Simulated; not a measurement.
Cu3N, 4 atoms in the cell. Symmetry: Pm-3m, No. 221, cubic system. The conventional cell has a = 3.807 Å, b = 3.807 Å, c = 3.807 Å, α = 90.00°, β = 90.00°, γ = 90.00°. Cu (site symmetry 4/mmm) is surrounded by 2 N at 1.90 Å. N (site symmetry m-3m) is surrounded by 6 Cu at 1.90 Å. 

* Program: an electronic-structure code
* Task: band structure
* Functional: r2SCAN50
* Potentials or basis: built-in PAW
* Cutoff: 500 eV (not typed: the program's choice for these potentials)
* k mesh: 4 × 4 × 4
* Occupations: fermi-dirac, width 0.05 eV
* Spin: no spin polarisation
* Path: [["G", "X", "M", "G", "R", "X"], ["M", "R"]]
* Points for each segment of the path: 4

Potentials or basis: built-in PAW.

Run with:

```bash
$ dft run input.yaml --threads 2 --pin off --max-ram 5632MiB --backend cpu --events-out ev --progress --plain --runs-dir out
```

Hardware: 2 threads of Intel(R) Xeon(R) Processor @ 2.50GHz (Skylake/Cascade Lake) (shared host).

Estimate the wall time of this run.

Wall time 7.6 min on 2 threads of Intel(R) Xeon(R) Processor @ 2.50GHz (Skylake/Cascade Lake), on a shared host, peak memory 1.1 GiB. Counts: scf iterations 38, plane waves 1365, k points 10, bands 41.
